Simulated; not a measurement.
MgO: checking an input

MgO is taken as an experimental structure (space group Fm-3m), 2 atoms in the cell. Source: COD entry 9006458; it may be a high-temperature, high-pressure or metastable form.

The calculation used DFT, r2SCAN, PAW, plane waves, scalar-relativistic.

```yaml
crystal:
  lattice:
    - [0.0, 2.1159, 2.1159]
    - [2.1159, 0.0, 2.1159]
    - [2.1159, 2.1159, 0.0]
  atoms:
    - { symbol: Mg, position: [0.0, 0.0, 0.0] }
    - { symbol: O, position: [0.5, 0.5, 0.5] }
hamiltonian:
  xc: r2scan
  pseudopotentials: { kind: paw }
basis:
  ecutwfc: 500
kpoints:
  mp_grid: { grid: [8, 8, 8] }
scf:
  occupations: { method: fermi_dirac, width: 0.02 }
  lower_state_search: "off"
  mixing: { beta: -0.3 }
output:
  forces: true
  stress: true
```

Gaps of semilocal functionals run low against measured ones.

Launched as:
```sh
dft run input.yaml --threads 2 --pin off --max-ram 5120MiB --backend cpu --events-out ev --progress --plain --runs-dir out
```

Machine: 2 threads of Intel(R) Xeon(R) Processor @ 2.50GHz (Skylake/Cascade Lake), on a shared host.

**Question.** Does the program run this input?

**Answer.** No, it refuses it: invalid value for `scf.mixing.beta`: must be finite and in (0, 1]; got -0.3

**Question.** What has to change?

**Answer.** The fault: negative β. The mixing step has to be positive. Without it the same cell converges in 6 iterations, with a gap of 5.49 eV on the k-mesh.
